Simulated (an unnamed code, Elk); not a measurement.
## ZnNi: computed DOS

```xyz
2
Lattice="2.8891 0.0000 0.0000 0.0000 2.8891 0.0000 0.0000 0.0000 2.8891" Properties=species:S:1:pos:R:3 pbc="T T T"
Zn    1.4446    1.4446    1.4446
Ni    0.0000    0.0000    0.0000
```

Conventional cell: a = 2.889 Å, b = 2.889 Å, c = 2.889 Å, α = 90.00°, β = 90.00°, γ = 90.00°. Zn (atom 1) is surrounded by 8 Ni at 2.50 Å. Around Ni (atom 2) lie 8 Zn at 2.50 Å.

Structure from Materials Project entry mp-1486 (possibly hypothetical), not relaxed further.

Spin polarisation is left out, and whether a magnetic state lies lower isn't shown here.

The calculation used Elk 11.2.3 with local patches, DFT, PBE, all-electron APW+lo, Dirac cores, scalar-relativistic bands.

Sampling and basis: a Γ-centred 11×11×11 k mesh, Fermi–Dirac smearing of 0.0272 eV, R·Kmax = 8 on the mean sphere radius, lmax = 10, no spin polarisation; the unnamed code's LAPW agrees with Elk's plain run of this crystal in finding no gap (where the two part, Elk's levels and gaps are left out).

Q: Which of the resolved shells contributes most within 0.3 eV of the Fermi level?

A: Ni d, with 67 % of all states there; Zn p follows with 6 %.

Q: Where is the centre of the filled Ni d states between -15 eV and the top of the filled states?

A: -1.76 eV from the Fermi level.

Q: Tabulate the density of states.

A: States per eV and cell, averaged over 0.4 eV, from -5.9 to 3.9 eV, with energies (bin centres) from the Fermi level; empty bins are left out. The partial columns, the largest 5 alone, are parts inside the muffin-tin spheres by angular momentum, or the part between the spheres (interstitial), summed over atoms of an element.
```
E (eV)  total  Ni d  interstitial  Zn d  Zn p  Ni p
  -5.8   0.49  0.03          0.16  0.16  0.03  0.02
  -5.4   0.52  0.04          0.18  0.13  0.03  0.02
  -5.0   0.53  0.06          0.19  0.10  0.03  0.03
  -4.7   0.55  0.10          0.19  0.08  0.03  0.03
  -4.3   0.67  0.17          0.22  0.09  0.03  0.03
  -3.9   0.77  0.25          0.23  0.09  0.04  0.03
  -3.5   0.64  0.23          0.20  0.06  0.05  0.02
  -3.1   1.02  0.49          0.28  0.06  0.09  0.03
  -2.7   1.98  1.12          0.47  0.10  0.16  0.05
  -2.3   3.12  2.22          0.52  0.14  0.13  0.05
  -2.0   4.05  3.18          0.55  0.13  0.11  0.06
  -1.6   4.45  3.76          0.44  0.08  0.10  0.05
  -1.2   5.84  5.23          0.36  0.14  0.05  0.03
  -0.8   3.28  2.92          0.20  0.09  0.03  0.03
  -0.4   0.70  0.52          0.09  0.02  0.02  0.02
   0.0   0.92  0.63          0.14  0.02  0.05  0.04
   0.4   0.99  0.61          0.18  0.03  0.07  0.05
   0.7   0.77  0.39          0.18  0.03  0.07  0.05
   1.1   0.62  0.27          0.17  0.02  0.06  0.05
   1.5   0.54  0.21          0.16  0.02  0.06  0.05
   1.9   0.47  0.16          0.15  0.02  0.06  0.05
   2.3   0.40  0.12          0.13  0.02  0.05  0.04
   2.7   0.34  0.09          0.12  0.02  0.05  0.04
   3.1   0.27  0.07          0.10  0.01  0.04  0.03
   3.4   0.24  0.06          0.08  0.01  0.03  0.02
   3.8   0.41  0.12          0.12  0.02  0.03  0.02
```

Wall times with 2 atoms in the input: unnamed code, 21 s on one thread of AMD EPYC 7R43 (Zen 3). The unnamed code was a development build.
